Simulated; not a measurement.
**Band topology of HgF with spin–orbit coupling, calculated with an electronic-structure code**

Space group I4/mmm (No. 139), 4 atoms in the cell of the first input below: a = 6.065 Å, b = 6.065 Å, c = 6.065 Å, α = 145.01°, β = 145.01°, γ = 50.33°.

The structure is a measured one, not always of the ambient phase, with its volume kept and shape and atoms relaxed (pressure 3.8 GPa with this functional, without spin–orbit coupling). Functional: PBE.

Input:

```yaml
crystal:
  lattice:
    - [-1.8234442577, 1.8234442577, 5.489257193]
    - [1.8234442577, -1.8234442577, 5.489257193]
    - [1.8234442577, 1.8234442577, -5.489257193]
  atoms:
    - { symbol: Hg, position: [0.1156500205, 0.1156500205, 0.0] }
    - { symbol: Hg, position: [0.8843499795, 0.8843499795, 0.0] }
    - { symbol: F, position: [0.3132747392, 0.3132747392, 0.0] }
    - { symbol: F, position: [0.6867252608, 0.6867252608, 0.0] }
basis:
  ecutwfc: 420
  ecutrho_ratio: 4
kpoints:
  mp_grid: { grid: [8, 8, 8] }
hamiltonian:
  xc: pbe
scf:
  occupations: { method: gaussian, width: 0.05 }
output:
  forces: true
  stress: true
  eigenvalues: true
  populations: true
  topological_invariants: true
magnetization:
  noncollinear: true
  spin_orbit: true
```

```bash
dft run input.yaml --threads 8 --pin off --max-ram 15360MiB --backend cpu --events-out ev --progress --plain --runs-dir out
```

Time: 120 s on 8 threads of Arm Neoverse V1 (shared host), peak memory 1.2 GiB.

Without spin–orbit coupling the gap on a 14×14×14 mesh is 1.44 eV. With it, in a separate run (self-consistent on 10×10×10, bands on 16×16×16), a gap of 1.46 eV parts the filled from the empty bands (a gap on a mesh is an upper bound, as the edges may lie between its points, so gaps on unlike meshes don't measure the coupling's effect alone). The indices are those of the lowest 54 bands, and their direct separation from the next band is open.

Odd-parity bands among them at the eight time-reversal-invariant momenta (inversion centre at 0.000 0.000 0.000):

```json
{"k": "0.0 0.0 0.0", "odd bands": "26"}
{"k": "0.0 0.0 0.5", "odd bands": "26"}
{"k": "0.0 0.5 0.0", "odd bands": "26"}
{"k": "0.0 0.5 0.5", "odd bands": "26"}
{"k": "0.5 0.0 0.0", "odd bands": "26"}
{"k": "0.5 0.0 0.5", "odd bands": "26"}
{"k": "0.5 0.5 0.0", "odd bands": "26"}
{"k": "0.5 0.5 0.5", "odd bands": "26"}
```

**Question.** What are the Z2 indices by the rule of Fu and Kane?

**Answer.** Each Kramers pair counts once, so δ = (−1)^(odd bands / 2): −, −, −, −, −, −, −, −. The product of all eight gives ν0, the products over the planes k_i = 1/2 the weak indices: (0;000). The Wilson-loop planes give (0;000).

**Question.** The cell is scaled in volume by 0.96 and 1.05 with the atoms carried along. Do the indices change?

**Answer.** No.

```csv
volume ratio,pressure with spin–orbit coupling (GPa),smallest direct separation sampled (eV),at k,separation,Z2
0.96,6.8,2.724,-0.50 -0.50 -0.50,open,(0;000)
1.00,3.3,2.519,-0.50 -0.50 -0.50,open,(0;000)
1.05,-0.1,2.289,-0.50 -0.50 -0.50,open,(0;000)
```

Caveats: Kohn–Sham gaps are too small; Z2 indices don't see topology that rests on crystal symmetry, and an even number of inversions cancels; atoms feel forces of up to 0.26 eV/Å at volume ratio 1.05; the cell shown stands at 3.3 GPa, so it isn't this functional's equilibrium.

The compound is a topologically trivial insulator at all three volumes. The negative sign at every invariant momentum is no band inversion, since the odd-band count is the same throughout and the signs cancel in the products. That count is what closed-shell chemistry predicts. Filled orbitals on inversion-related Hg or F atoms combine into equal numbers of even and odd states, while the Hg–Hg σ bond of mercury(I), built mainly from 6s and centred on the inversion point, adds only an even pair. Spin–orbit coupling, though strong in mercury, does not reorder these parities across the gap.

The smallest sampled direct separation, 2.519 eV at the unscaled volume, lies well above the 1.46 eV gap, which suggests an indirect gap. It shrinks steadily on expansion, probably because the σ–σ* splitting weakens as the Hg–Hg bond lengthens; uniform scaling also changes the contacts between molecules, so the two effects can't be told apart. Trivial indices don't exclude ordinary surface states from termination or broken bonds.
